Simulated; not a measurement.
Method: DFT PBE, scalar-relativistic, plane waves, PAW. All cells share a 420 eV cutoff and Γ-centred k meshes spaced at most about 0.3 Å⁻¹ (about 0.25 or finer for metals, 2π included). No spin polarisation in the final relaxations.

All energies are static (0 K, no zero-point motion).

Two relaxed structures of Sn4As3:

A.

Space group F-43m (No. 216). a = 10.097 Å, b = 10.097 Å, c = 10.097 Å, α = 90.00°, β = 90.00°, γ = 90.00°
| atom | site | symmetry | x | y | z |
| --- | --- | --- | --- | --- | --- |
| Sn | 16e | .3m | 0.3957 | 0.3957 | 0.1043 |
| As | 4b | -43m | 0.5000 | 0.0000 | 0.0000 |
| As | 4d | -43m | 0.2500 | 0.2500 | 0.7500 |
| As | 4c | -43m | 0.2500 | 0.2500 | 0.2500 |

B.

Space group P-62m (No. 189). a = 5.943 Å, b = 5.943 Å, c = 5.753 Å, α = 90.00°, β = 90.00°, γ = 120.00°
| atom | site | symmetry | x | y | z |
| --- | --- | --- | --- | --- | --- |
| Sn | 2c | -6.. | 0.3333 | 0.6667 | 0.0000 |
| Sn | 1b | -62m | 0.0000 | 0.0000 | 0.5000 |
| Sn | 1a | -62m | 0.0000 | 0.0000 | 0.0000 |
| As | 3g | m2m | 0.5308 | 0.0000 | 0.5000 |

Question: Which is lower in energy, and by how much?

Answer: B is lower, by 0.86 eV/atom. A has space group F-43m (No. 216), 36.8 Å³/atom and no gap on its mesh; B has space group P-62m (No. 189), 25.1 Å³/atom and no gap. Counting As atoms around Sn (those within 1.25 times the shortest such distance or 1.15 times the sum of covalent radii; a plus sign parts nearer from farther groups; the shortest distance is added where it is long for a bond; a slash parts the counts of unlike sites), A has Sn 1 and B has Sn 3+3/6 from 3.4 Å/12 from 4.0 Å. The denser one is the lower, and pressure would at first widen the difference. Even the lower one lies +0.23 eV/atom against the reference forms of the elements (uncorrected), so neither is stable at this level. Both come from invented guesses. A third cell relaxed alike, in R-3m (a cell as deposited in COD), lies 0.30 eV/atom below the lower of the two.

In F-43m, P-62m an odd number of electrons in the primitive cell allows no gap without spin; a larger cell or a magnetic state could open one. A magnetic state wasn't ruled out in cells without spin, among them F-43m, P-62m. Cells relaxed within their symmetry can be saddle points.

Time and hardware: 3 of the runs behind this (PBE cell relaxation; inputs of 7 atoms) took 87 s to 9.4 min of wall time each, on one thread of Intel Xeon Platinum 8259CL (Skylake/Cascade Lake). Launch command: `dft run input.yaml --threads 1 --pin off --max-ram 2560MiB --backend cpu --events-out ev --progress --plain --runs-dir out`. The hosts were shared, and the program was a development build.
